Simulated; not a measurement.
**Calculated gradients around a point defect for ZrO2 with Ta replacing Zr**

Defect: Ta replacing Zr, cell charge +1, 48 atoms; a supercell of ZrO2 (baddeleyite type, P2_1/c) built from a measured structure from the Crystallography Open Database (COD), with the ions relaxed around the defect (PBE).

```
CELL_PARAMETERS angstrom
-5.98848 5.20869 5.24199
4.29560 -5.20869 5.24199
5.98848 5.20869 -5.24199
ATOMIC_POSITIONS crystal
Ta 0.12748 0.24246 0.16064
Zr 0.62679 0.74314 0.15996
Zr 0.62525 0.24266 0.65892
Zr 0.12680 0.74385 0.65952
Zr 0.41756 0.50780 0.63470
Zr 0.91757 0.00965 0.63420
Zr 0.91542 0.50486 0.13220
Zr 0.41484 0.00401 0.13119
Zr 0.87471 0.75599 0.84170
Zr 0.37500 0.25700 0.84207
Zr 0.37478 0.75725 0.34109
Zr 0.87197 0.25673 0.34013
Zr 0.58580 0.49654 0.36976
Zr 0.08494 0.99183 0.36791
Zr 0.08346 0.49206 0.86552
Zr 0.58435 0.99245 0.86688
O 0.32825 0.20514 0.19849
O 0.83980 0.70678 0.20112
O 0.83852 0.20581 0.70310
O 0.33893 0.70585 0.70218
O 0.49828 0.54444 0.88374
O 0.00248 0.05636 0.89467
O 0.99282 0.54257 0.38120
O 0.49447 0.04452 0.38158
O 0.66146 0.79340 0.79464
O 0.16166 0.29391 0.79721
O 0.15892 0.78998 0.29026
O 0.65776 0.29301 0.29712
O 0.50452 0.45672 0.11916
O 0.00553 0.96593 0.11858
O 0.00395 0.45589 0.61727
O 0.50135 0.95493 0.61591
O 0.61843 0.46350 0.60252
O 0.11860 0.96324 0.60243
O 0.11885 0.45235 0.10415
O 0.61808 0.96437 0.10365
O 0.14009 0.28617 0.39609
O 0.63956 0.78732 0.40598
O 0.64023 0.28450 0.90562
O 0.13846 0.78718 0.90465
O 0.37540 0.52847 0.39040
O 0.88448 0.03826 0.39895
O 0.88268 0.53644 0.89792
O 0.38158 0.03608 0.89783
O 0.86247 0.72043 0.60107
O 0.35957 0.21427 0.59527
O 0.35943 0.71303 0.09500
O 0.86666 0.21087 0.09586
```

Atoms are numbered from 1 in the order listed; like atoms form one site, named after its first atom.

The defect sits at fractional position (0.1275, 0.2425, 0.1606).

The numbers come from a DFT calculation (PBE, plane waves and PAW (field gradients read without the response of the frozen cores, which leaves them typically 4 to 6 % off), scalar-relativistic, 420 eV cutoff, Γ-centred 3×4×3 k-points, Fermi–Dirac smearing 0.01 eV, cell charge +1).

Conventions: |V_zz| ≥ |V_yy| ≥ |V_xx|, η = (V_xx − V_yy)/V_zz, C_Q = eQV_zz/h.

Moments used: Q(181Ta) = 3170 mb; Q(17O) = -25.58 mb; Q(91Zr) = -176.0 mb.

Q: List the sites by distance from the defect with their parameters.

A: The run is not spin-polarised.

| site | atoms alike | distance (Å) | V_zz (10²¹ V/m²) | η | C_Q (MHz) |
| --- | --- | --- | --- | --- | --- |
| Ta | 1 | 0.00 | 14.54 | 0.28 | 1115 |
| O17 | 1 | 1.95 | 2.53 | 0.60 | -1.57 |
| O22 | 1 | 1.97 | 2.61 | 0.48 | -1.62 |
| O35 | 1 | 2.06 | -2.51 | 0.67 | 1.55 |
| O37 | 1 | 2.08 | -2.10 | 0.89 | 1.30 |
| O30 | 1 | 2.08 | 2.28 | 0.73 | -1.41 |
| O41 | 1 | 2.19 | -1.25 | 0.97 | 0.775 |
| O48 | 1 | 2.20 | 2.60 | 0.49 | -1.61 |
| Zr9 | 1 | 3.35 | 6.05 | 0.47 | -25.8 |
| Zr14 | 1 | 3.43 | 4.84 | 0.50 | -20.6 |
| Zr13 | 1 | 3.43 | 6.48 | 0.43 | -27.6 |
| Zr5 | 1 | 3.46 | 6.53 | 0.20 | -27.8 |
| Zr2 | 1 | 5.31 | 5.29 | 0.01 | -22.5 |
| O21 | 1 | 5.36 | 1.09 | 0.65 | -0.673 |

The nearest sites are listed, then the nearest (where missing) and the farthest of each element: 14 of 48 sites, with |V_zz| up to 6.53 on the others.

In the pure host the sites of O and Zr aren't cubic and carry a gradient already, which isn't given here, so their values aren't the defect's effect alone.

The impurity has 7 O at 1.95–2.20 Å.

The defect repeats with the cell of 48 atoms, so it feels its images. Zr2 and O21 lie about as near to a second image as to the first, so V_zz and η there (zeros too) aren't those beside a lone defect. A uniform background compensates the cell's charge. Without spin–orbit coupling the gradients at and beside Ta can be off by some per cent, at some sites by more. Where η is near 1 the sign of V_zz means little.

Time and hardware: the run behind this (48 atoms in its input) took 2.1 min on 4 threads of AMD EPYC 9R45 (Zen 5), with a peak memory of 4.5 GiB. The command was `dft run input.yaml --threads 4 --pin off --max-ram 8192MiB --backend cpu --events-out ev --progress --plain --runs-dir out`. The machine was shared with other jobs. The program was a development build.
